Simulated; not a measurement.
A plane-wave DFT run (scalar-relativistic PAW potentials unless the input names others): input and command.

```yaml
crystal:
  lattice:
    - [-1.6493974308, 2.8568401521, -5.2034203606]
    - [-1.6493974308, 2.8568401521, 5.2034203606]
    - [6.5975897232, -1.0e-10, 0.0]
  atoms:
    - { symbol: Mg, position: [0.5849187034, 0.0817479632, 0.1666666667], spin: 2.0 }
    - { symbol: Mg, position: [0.0849187034, 0.5817479632, 0.6666666667] }
    - { symbol: Mg, position: [0.5849187034, 0.0817479632, 0.6666666667] }
    - { symbol: Zn, position: [0.1647892709, 0.1685440624, 0.3333333333] }
    - { symbol: Zn, position: [0.6647892709, 0.6685440624, 0.3333333333] }
    - { symbol: Zn, position: [0.1647892709, 0.1685440624, 0.8333333333] }
    - { symbol: Zn, position: [0.6647892709, 0.6685440624, 0.8333333333] }
    - { symbol: O, position: [0.8921407399, 0.7745259267, 0.1666666667] }
    - { symbol: O, position: [0.3921407399, 0.2745259267, 0.1666666667] }
    - { symbol: O, position: [0.8921407399, 0.7745259267, 0.6666666667] }
    - { symbol: O, position: [0.3921407399, 0.2745259267, 0.6666666667] }
    - { symbol: O, position: [0.9721512857, 0.3611820476, 0.3333333333] }
    - { symbol: O, position: [0.4721512857, 0.8611820476, 0.3333333333] }
    - { symbol: O, position: [0.9721512857, 0.3611820476, 0.8333333333] }
    - { symbol: O, position: [0.4721512857, 0.8611820476, 0.8333333333] }
total_charge: -2
basis:
  ecutwfc: 420
kpoints:
  mp_grid: { grid: [4, 4, 4] }
hamiltonian:
  xc: pbe
scf:
  occupations: { method: gaussian, width: 0.05 }
  max_iter: 100
output:
  forces: true
  eigenvalues: true
  stress: true
relax:
  adjacent_minimum: "off"
  f_tol: 0.02
  max_steps: 50
```

```bash
dft run input.yaml --threads 4 --pin off --max-ram 9216MiB --backend cpu --events-out ev --progress --plain --runs-dir out
```

Task: What is wrong with this input?

Result: The program refuses it, because of a moment without spin polarisation (crystal.atoms[0].spin: not typed → 2.0). Without that key it is accepted.

Abridged log:
```
Error: inconsistent input (magnetization.spin_polarized): false but per-atom `spin:`, `per_species`, `initial_magnetization`, `magnetic_field`, or `spin_locking` is set
```